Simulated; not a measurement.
# GeI2 (P-3m1), a sublattice moved along a line

Method: DFT PBE, scalar-relativistic, plane waves, PAW. The runs took a 420 eV cutoff, a Γ-centred 9×9×4 mesh and Gaussian smearing (0.05 eV). No spin polarisation. Energies are free energies at this smearing, counted from the undisturbed cell; pressure is positive in compression.

Reference structure (as given, not relaxed at this level; it stands at 4.0 GPa, and it needn't be the usual structure):

```yaml
crystal:
  lattice:
    - [4.13000, 0.00000, 0.00000]
    - [-2.06500, 3.57668, 0.00000]
    - [0.00000, 0.00000, 6.79000]
  atoms:
    - { symbol: Ge, position: [0.00000, 0.00000, 0.00000] }
    - { symbol: I, position: [0.33333, 0.66667, 0.25000] }
    - { symbol: I, position: [0.66667, 0.33333, 0.75000] }
```

The cell holds layers and no dispersion correction was added, so their binding is poorly described.

Every Ge atom is moved by x along the Cartesian unit vector (-0.500, -0.866, 0.000); the cell and all other atoms stay fixed.

(x (Å), ΔE (meV/cell)): (-0.5000, 337.5), (-0.2500, 70.4), (0.0000, 0.0), (0.1250, 16.6), (0.3750, 172.2)

Run times: 5 of the runs behind this (PBE single point; inputs of 3 atoms) needed 7 to 28 s of wall time each (median 25 s), on one thread (processor not recorded). Launch command: `dft run input.yaml --threads 1 --pin off --max-ram 1228MiB --backend cpu --events-out ev --progress --plain --runs-dir out`. The program was a development build.
